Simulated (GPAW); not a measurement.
# TiAu (P-6m2) in GPAW: single point with PBE

Aim: the single point of TiAu with PBE.

Everything below comes from runs of GPAW 26.7.0. Logs are shortened: lines on timing, memory, paths and dates and some standing lists are left out, and cuts for length are marked. The log counts tension as positive stress, the text compression.

## 1. The structure

The structure is hexagonal, space group P-6m2 (No. 187). Conventional cell: a = 2.986 Å, b = 2.986 Å, c = 4.554 Å, α = 90.00°, β = 90.00°, γ = 120.00°. Around Au (site symmetry -6m2) lie 6 Ti at 2.86 Å and 6 Au at 2.99 Å. Ti (site symmetry -6m2) is surrounded by 6 Au at 2.86 Å and 6 Ti at 2.99 Å.

Measurements of this composition are mostly on another form, of space group No. 51.

## 2. Single point, PBE

run.py reads:

```python
from ase.io import read
from gpaw import PW
from gpaw.dft import DFT

atoms = read('TiAu.cif')

dft = DFT(atoms,
          mode=PW(600),
          xc='PBE',
          kpts={'size': (10, 10, 6), 'gamma': True},
          occupations={'name': 'fermi-dirac', 'width': 0.05},
          nbands=24,
          convergence={'density': 1e-05, 'energy': 1e-05},
          maxiter=150,
          txt='gpaw.txt')
print(f'Energy: {dft.calculate_energy():.6f} eV')
print('Forces (eV/A):')
print(dft.calculate_forces().round(4))
print('Stress (eV/A^3):', dft.calculate_stress().round(6))
dft.write_gpw_file('gs.gpw')
```

TiAu.cif reads:

```cif
data_TiAu
_cell_length_a 2.98647593
_cell_length_b 2.98647593
_cell_length_c 4.55401800
_cell_angle_alpha 90.00000000
_cell_angle_beta 90.00000000
_cell_angle_gamma 120.00000000
_space_group_name_H-M_alt 'P1'
_space_group_name_Hall 'P 1'
_space_group_IT_number 1
loop_
_space_group_symop_operation_xyz
'x,y,z'
loop_
_atom_site_label
_atom_site_type_symbol
_atom_site_symmetry_multiplicity
_atom_site_Wyckoff_symbol
_atom_site_fract_x
_atom_site_fract_y
_atom_site_fract_z
_atom_site_occupancy
Au1 Au 1 a 0.3333333333 0.6666666667 0.5000000000 1
Ti1 Ti 1 a 0.0000000000 0.0000000000 0.0000000000 1
```

Potentials or basis: GPAW PAW data sets (gpaw-data 1.2.1), pw.

The run is started by

```console
$ OMP_NUM_THREADS=1 python run.py
```

gpaw.txt:

```text
Diagonalizing LCAO Hamiltonian
Converting LCAO to pw mode

         Au

       Ti

Atoms  # Å, Bohr magnetons
|   | symbol |         x |        y |        z |    initial magnetic moments |
|---|--------|-----------|----------|----------|-----------------------------|
| 0 |     Au | -0.000000 | 1.724243 | 2.277009 | ( 0.0000,  0.0000,  0.0000) |
| 1 |     Ti |  0.000000 | 0.000000 | 0.000000 | ( 0.0000,  0.0000,  0.0000) |

Unit cell  # Å
| periodic |         x |        y |        z |  lengths |     angles |
|----------|-----------|----------|----------|----------|------------|
|      yes |  2.986476 | 0.000000 | 0.000000 | 2.986476 |  90.000000 |
|      yes | -1.493238 | 2.586364 | 0.000000 | 2.986476 |  90.000000 |
|      yes |  0.000000 | 0.000000 | 4.554018 | 4.554018 | 120.000000 |

Number of symmetries: 12
Symmetry operations  # r_c * U_cc + t_c -> r_c
|    | kind |            matrix            |
|----|------|------------------------------|
|  0 |  σ   |  1, 1, 0,  0,-1, 0,  0, 0, 1 |
|  1 |  C2  |  1, 1, 0,  0,-1, 0,  0, 0,-1 |
|  2 |  E   |  1, 0, 0,  0, 1, 0,  0, 0, 1 |
|  3 |  σ   |  1, 0, 0,  0, 1, 0,  0, 0,-1 |
|  4 |  C3  |  0, 1, 0, -1,-1, 0,  0, 0, 1 |
|  5 |  S3  |  0, 1, 0, -1,-1, 0,  0, 0,-1 |
|  6 |  σ   |  0,-1, 0, -1, 0, 0,  0, 0, 1 |
|  7 |  C2  |  0,-1, 0, -1, 0, 0,  0, 0,-1 |
|  8 |  σ   | -1, 0, 0,  1, 1, 0,  0, 0, 1 |
|  9 |  C2  | -1, 0, 0,  1, 1, 0,  0, 0,-1 |
| 10 |  C3  | -1,-1, 0,  1, 0, 0,  0, 0, 1 |
| 11 |  S3  | -1,-1, 0,  1, 0, 0,  0, 0,-1 |

BZ-sampling:
  Number of BZ points: 600
  Number of IBZ points: 56

  Monkhorst-Pack size: [10, 10, 6]
  Monkhorst-Pack shift: [0.05, 0.05, 0.08333333333333333]

K-points  # in reciprocal-cell coordinates
|     |                                coordinates |     weight |
|-----|--------------------------------------------|------------|
|   0 | (  0.00000000,   0.00000000,   0.00000000) | 0.00166667 |
|   1 | (  0.00000000,   0.00000000,   0.16666667) | 0.00333333 |
|   2 | (  0.00000000,   0.00000000,   0.33333333) | 0.00333333 |
|   3 | (  0.00000000,   0.00000000,   0.50000000) | 0.00166667 |
|   4 | (  0.10000000,   0.00000000,   0.00000000) | 0.01000000 |
|   5 | (  0.10000000,   0.00000000,   0.16666667) | 0.02000000 |
|   6 | (  0.10000000,   0.00000000,   0.33333333) | 0.02000000 |
|   7 | (  0.10000000,   0.00000000,   0.50000000) | 0.01000000 |
|   8 | (  0.20000000,  -0.10000000,   0.00000000) | 0.01000000 |
|   9 | (  0.20000000,  -0.10000000,   0.16666667) | 0.02000000 |
| ... |                                            |            |
|  55 | (  0.50000000,   0.50000000,   0.50000000) | 0.00500000 |

Plane wave coefficients: 1188
Cutoff: 600.0 eV

Spin-components: 1 (collinear spins)
Bands:           24
Projectors:      12
Spin-degeneracy: 2
Datatype:        complex128

Parallelization:
  kpt:    1
  domain: 1
  band:   1

Density:
  Valence electrons: 23.0
  Components: 1
  Grid points: [18 18 27]
  Charge: 0.0  # |e|

Potential:
  Grid points: [18 18 27]

species:
  Au:
    name:    Gold
    Z:       79.0
    valence: 11
    core:    68
    charge:  0.0  # [|e|]
    compensation charges:
      type: gauss
      rc: 0.42  # [Å]
      lmax: 2
    cutoffs:
      filter: 2.33  # [Å]
      core: 2.81  # [Å]
    projectors
    | kind |    occ | energy [eV] | rcut [Å] |
    |------|--------|-------------|----------|
    |   6s |  1.000 |      -5.728 |    1.323 |
    |   6p |  0.000 |      -0.775 |    1.323 |
    |   5d | 10.000 |      -6.891 |    1.323 |
    |    s |        |      21.484 |    1.323 |
    |    p |        |      26.436 |    1.323 |
    |    d |        |      20.321 |    1.323 |

    Using partial waves for Au as LCAO basis

  Ti:
    name:    Titanium
    Z:       22.0
    valence: 12
    core:    10
    charge:  0.0  # [|e|]
    compensation charges:
      type: gauss
      rc: 0.38  # [Å]
      lmax: 2
    cutoffs:
      filter: 2.23  # [Å]
      core: 1.02  # [Å]
    projectors
    | kind |    occ | energy [eV] | rcut [Å] |
    |------|--------|-------------|----------|
    |   3s |  2.000 |     -62.623 |    1.270 |
    |   4s |  2.000 |      -4.466 |    1.270 |
    |   3p |  6.000 |     -38.862 |    1.058 |
    |   4p |  0.000 |      -1.466 |    1.058 |
    |   3d |  2.000 |      -4.258 |    1.058 |
    |    d |        |      22.953 |    1.058 |

    Using partial waves for Ti as LCAO basis

Reference energy: -539822.285391  # eV

eigensolver:
  PPCG
  Converge bands: occupied
  niter=2

density mixing:
  MSR1-Mixer
  Pratt-step length: 0.05
  Maximum mixing coefficient: 0.75
  Old densities: 10
  SVD Regularization: 0.005
  Good broyden scale: 1.0
  Trust region scale: 1.0
  Backstep threshold: 4.0
  History deletion threshold: 6.0
  Fourier metric: weight=20.0, sigma=0.015

occupation numbers:
  Fermi-Dirac:
    width: 0.0500  # eV

poisson solver:
  ecut: 4800.0  # eV

xc functional:
  name: PBE with 2 nearest neighbor stencil

convergence criteria:
- Maximum integral of absolute [dens]ity change: 1e-05 electrons / valence electron
- Maximum [total energy] change in last 3 cyles: 1e-05 eV / valence electron
- Maximum integral of absolute [eigenst]ate change: 4e-08 eV^2 / valence electron
maximum number of iterations: 150

SCF iterations
|iter     | |      energy | eigst |  dens |
|---------|-|-------------|-------|-------|
|iter:   1| |  -12.501410 | -0.03 |       |
|iter:   2| |  -11.116781 | -2.17 | -0.85 |
|iter:   3| |  -10.409656 | -2.16 | -1.07 |
|iter:   4| |  -10.145669 | -2.02 | -1.32 |
|iter:   5| |  -10.138955 | -3.83 | -1.99 |
|iter:   6| |  -10.135800 | -3.26 | -2.17 |
|iter:   7| |  -10.135012 | -4.98 | -2.61 |
|iter:   8| |  -10.134898 | -5.67 | -3.04 |
|iter:   9| |  -10.134896c| -6.56 | -3.68 |
|iter:  10| |  -10.134896c| -7.97c| -4.41 |
|iter:  11| |  -10.134896c| -7.63c| -4.75 |
|iter:  12| |  -10.134896c| -8.83c| -5.75c|
SCF steps: 12
Energy contributions relative to reference atoms: (reference = -539822.285391)

Energy contributions:
  Kinetic:         -10.610383
  Coulomb:           7.829791
  Zero:              0.205283
  External:          0.000000
  Xc:               -7.545946
  Entropy:          -0.027285
  Spinorbit:         0.000000
  ----------------------------
  Free energy:     -10.148539
  Extrapolated:    -10.134896

Forces  # eV/Ang
|       x |        y |       z |
|---------|----------|---------|
| 0.00000 |  0.00000 | 0.00000 |  # Au   0
| 0.00000 | -0.00000 | 0.00000 |  # Ti   1

Stress tensor  # eV/Ang^3
|         x |         y |        z |
|-----------|-----------|----------|
|  0.003636 | -0.000000 | 0.000000 |
| -0.000000 |  0.003636 | 0.000000 |
|  0.000000 |  0.000000 | 0.005052 |

Writing to gs.gpw (mode='')

  __  _  _
 | _ |_)|_||  |
 |__||  | ||/\| - 26.7.0

Input parameters:
  mode=PW(ecut=600.0),
  convergence={'density': 1e-05, 'energy': 1e-05},
  kpts=MonkhorstPack(size=(10, 10, 6), gamma=True),
  maxiter=150,
  nbands=24,
  occupations=Occupations(name='fermi-dirac', width=0.05),
  xc=XC(name='PBE')
# Writing to gs.gpw (mode='')
```

It took 23 s on 1 thread of INTEL XEON PLATINUM 8581C at 2.10GHz (Emerald Rapids), shared host; peak memory 0.18 GiB.

What came out:

```yaml
Free_energy: -10.1485 eV
Pressure: -0.7 GPa
Band_gap_on_the_k_mesh: none (metal or under the smearing width)
```

Stress tensor (GPa, compression positive):
```
-0.58  0.00  0.00
 0.00 -0.58  0.00
 0.00  0.00 -0.81
```

Caveat: with these Cu and Au data sets, volumes or pressures lay over 1.5 % or 2 GPa off other programs in two to four cells of ten.

## 3. The reference run

An earlier run on the cell as given: functional PBE; potentials or basis GPAW PAW data sets (gpaw-data 1.2.1); cutoff 600 eV; basis pw; k mesh 10 × 10 × 6; occupations fermi-dirac, width 0.05 eV; no spin polarisation.

* Pressure: -0.7 GPa
* Band gap on the k mesh: none (metal or under the smearing width)
